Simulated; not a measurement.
# SiRu: equation of state with r2SCAN

Crystal: SiRu.

```
CELL_PARAMETERS angstrom
2.91612 0.00000 0.00000
0.00000 2.91612 0.00000
0.00000 0.00000 2.91612
ATOMIC_POSITIONS crystal
Ru 0.00000 0.00000 0.00000
Si 0.50000 0.50000 0.50000
```

The cell comes from a database or a generator and needn't be the stable form of this composition.

```
Program             : unnamed code
Task                : equation of state
Functional          : r2SCAN
Potentials or basis : all-electron LAPW, scalar-relativistic
Basis error allowed : 0.001 eV/atom
k mesh              : 9 × 9 × 9
Occupations         : fermi-dirac, width 0.05 eV
Spin                : no spin polarisation
```

```yaml
Equilibrium_volume: 12.39 Å³/atom
Bulk_modulus: 277 GPa
Pressure_derivative_of_the_bulk_modulus: 4.2
```

Energy against volume, from the lowest point:
| volume (Å³/atom) | energy (meV/atom) |
| --- | --- |
| 11.655 | 41.57 |
| 11.903 | 17.47 |
| 12.151 | 4.00 |
| 12.399 | 0.00 |
| 12.647 | 4.52 |
| 12.895 | 16.77 |
| 13.143 | 35.98 |

All runs of the series together: 2.4 min on 1 thread of Intel(R) Xeon(R) Processor @ 2.50GHz (Skylake/Cascade Lake) (shared host).
